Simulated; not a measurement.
Input and command of a plane-wave DFT calculation:

```yaml
crystal:
  lattice:
    - [3.1682734819, 0.0, 0.0]
    - [0.0, 3.1682734819, 0.0]
    - [0.0, 0.0, 8.9262814617]
  atoms:
    - { symbol: Al, position: [0.5, 0.5, 0.25] }
    - { symbol: Al, position: [0.5, 0.5, 0.75] }
    - { symbol: Ga, position: [0.0, 0.0, 0.4962733105] }
    - { symbol: Ga, position: [0.0, 0.0, 0.0037266895] }
    - { symbol: "N", position: [0.5, 0.0, 0.3859417684] }
    - { symbol: "N", position: [0.5, 0.0, 0.8523331486] }
    - { symbol: "N", position: [0.0, 0.5, 0.1140582316] }
    - { symbol: "N", position: [0.0, 0.5, 0.6476668514] }
basis:
  ecutwfc: 420
kpoints:
  mp_grid: { grid: [8, 8, 4] }
hamiltonian:
  xc: pbe
scf:
  occupations: { method: gaussian, width: 0.05 }
output:
  forces: true
  stress: true
  eigenvalues: true
  write_density: true
  write_potential: true
  elf: true
  volumetric_format: npy
```

```bash
dft run input.yaml --threads 2 --pin off --max-ram 5120MiB --backend cpu --events-out ev --progress --plain --runs-dir out
```

Processor: Arm Neoverse V1, 2 threads, on a host shared with other jobs.

Task: Estimate time, memory and problem size.

Result: About 9.7 s on 2 threads of Arm Neoverse V1, with other jobs on the host, peak memory 0.4 GiB. It solves 34 bands at 45 k points (the mesh reduced by the symmetry that the task leaves, which can be less than the crystal's) with about 1733 plane waves, in 7 SCF iterations.
